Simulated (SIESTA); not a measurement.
**TaC in SIESTA: the effect of basis**

TaC:

```
Ta C
1.0
     0.00000    2.22300    2.22300
     2.22300    0.00000    2.22300
     2.22300    2.22300    0.00000
Ta C
1 1
Direct
  0.00000 0.00000 0.00000
  0.50000 0.50000 0.50000
```

Alike in all runs:

| Item | Value |
| --- | --- |
| Program | SIESTA 5.4.2 |
| Task | single point |
| Functional | PBE |
| Potentials or basis | PseudoDojo 0.4 standard (PBE files) |
| Grid cutoff | 800 Ry |
| Energy shift | 0.003 Ry |
| k mesh | 10 × 10 × 10 |
| Occupations | fermi-dirac, width 0.05 eV |
| Spin | no spin polarisation |

```csv
basis,pressure (GPa)
SZ,?
SZP,10.3
DZ,13.3
DZP,10.4
DZDP,9.8
TZP,8.7
TZDP,8.8
```

What does the run with basis SZ give?

Pressure 6.2 GPa.

Caveats: short orbitals over semicore shells can move pressures by several GPa; the basis of atomic orbitals isn't converged, which shifts pressures, moduli and gaps; the basis has no polarisation orbitals (some runs).

Timing: 7 timed runs behind this (PBE single point; inputs of 2 atoms) took 19 s to 2.9 min of wall time each (median 77 s), on one thread of Arm Neoverse V1. Launch command of the longest: `siesta TaC.fdf > TaC.out 2>&1`. The hosts were shared with other jobs, which can slow a run.
